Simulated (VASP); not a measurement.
TiSi: single point with PBE

Crystal: TiSi.

```
CELL_PARAMETERS angstrom
3.79895 0.00000 0.00000
0.00000 1.80670 2.13948
0.00000 -1.80670 2.13948
ATOMIC_POSITIONS crystal
Ti 0.00184 0.04529 0.05944
Si 0.50296 0.55585 0.56563
```

The cell comes from a database or a generator and needn't be the stable form of this composition.

The cell isn't the ideal one: atoms moved at random, drawn with an rms of 0.05 Å.

```json
{
  "Program": "VASP 6.6.1",
  "Task": "single point",
  "Functional": "PBE",
  "Potentials or basis": "VASP PAW PBE potentials, release 64 (Ti_sv, Si)",
  "Cutoff": "520 eV",
  "k mesh": "7 × 10 × 10",
  "Occupations": "fermi-dirac, width 0.05 eV",
  "Spin": "no spin polarisation",
  "Further INCAR settings": "ALGO = Normal; EDIFF = 1e-07; NBANDS = 15"
}
```

| Quantity | Value |
| --- | --- |
| Pressure | -0.2 GPa |
| Largest force | 0.069 eV/Å |
| Band gap on the k mesh | none (metal or under the smearing width) |

Forces on the atoms (eV/Å):
```
Ti   0.036  0.050  0.032
Si  -0.036 -0.050 -0.032
```

Stress tensor (GPa, compression positive):
```
 0.49  0.01  0.01
 0.01  0.17  0.00
 0.01  0.00 -1.29
```

Levels at points of the mesh, in eV from the Fermi level:
```tsv
k point	band 6	band 7	band 8	band 9	band 10	band 11
(0.00, 0.00, 0.00)	-2.32	-1.57	-1.03	1.66	2.39	2.86
(0.00, 0.50, 0.00)	-6.23	-2.77	-0.83	1.76	2.33	4.23
(0.00, 0.00, 0.50)	-6.24	-2.77	-0.82	1.76	2.33	4.23
(0.00, 0.50, 0.50)	-3.77	-1.34	-1.22	-0.79	-0.22	2.96
```

Wall time 77 s on 1 thread of Intel(R) Xeon(R) 6975P-C (Granite Rapids), on a shared host, peak memory 0.26 GiB.
